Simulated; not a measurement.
# CaZnSi2O6: field gradients at two levels of theory

Cell: a refined structure from the COD, its atoms then relaxed with PBE in this cell.

```cif
data_CaZnSi2O6
_symmetry_space_group_name_H-M 'C2/c'
_symmetry_Int_Tables_number 15
_cell_length_a 9.7955
_cell_length_b 8.9781
_cell_length_c 5.2510
_cell_angle_alpha 90.000
_cell_angle_beta 106.033
_cell_angle_gamma 90.000
loop_
_atom_site_label
_atom_site_type_symbol
_atom_site_symmetry_multiplicity
_atom_site_Wyckoff_symbol
_atom_site_fract_x
_atom_site_fract_y
_atom_site_fract_z
Ca Ca 4 e 0.5000 0.7997 0.7500
Zn Zn 4 e 0.5000 0.4056 0.7500
Si Si 8 f 0.2869 0.0931 0.7292
O9 O 8 f 0.1156 0.0896 0.6445
O13 O 8 f 0.3597 0.2502 0.8253
O17 O 8 f 0.3521 0.0208 0.4927
```

One atom of each set is listed; the run and its k-mesh use a cell of 20 atoms with edges of 6.64, 6.64, 5.25 Å.

First run. All values are calculated (DFT, PBE, plane waves and PAW, scalar-relativistic, 420 eV cutoff, Γ-centred 4×4×5 k-points, Fermi–Dirac smearing 0.02 eV), not measured.

| site | V_zz (10²¹ V/m²) | η |
| --- | --- | --- |
| Ca | 3.98 | 0.86 |
| Zn | -1.57 | 0.65 |
| Si | -4.34 | 0.57 |
| O9 | 5.01 | 0.48 |
| O13 | 6.04 | 0.11 |
| O17 | 7.99 | 0.26 |

Second run. The same atoms and settings, except that the functional is r2SCAN and the cutoff is 500 eV.

Problem. What does the second run give?

Solution. 

```
site   V_zz     η  change of V_zz
  Ca   4.11  0.84           +0.13
  Zn  -1.57  0.61            0.00
  Si  -4.37  0.59           -0.03
  O9   4.98  0.46           -0.03
 O13   5.93  0.11           -0.11
 O17   7.97  0.27           -0.02
```

The largest change of V_zz is on Ca, from 3.98 to 4.11. In per cent, |V_zz| changes by +3 on Ca, 0 on Zn, +1 on Si, -2 to 0 on O (all sites that start above 0.5).

For the first run: At this cell the principal stresses reach 5 GPa in size with PBE, which can matter for small gradients.
For the second run: The largest force is 0.4 eV/Å, so the atoms aren't at the calculated equilibrium and relaxing them would move these values. With these PAW files V_zz is typically within 2 to 3 % of all-electron values, but misses above 10 % occur on Zn.

Run times: of two timed runs behind this (inputs of 20 atoms), the shorter took 64 s of wall time and the longer 1.8 min, on one thread of Intel Xeon Platinum 8488C (Sapphire Rapids). Launch command: `dft run input.yaml --threads 1 --pin off --max-ram 3072MiB --backend cpu --events-out ev --progress --plain --runs-dir out`. The hosts were shared, and the program was a development build.
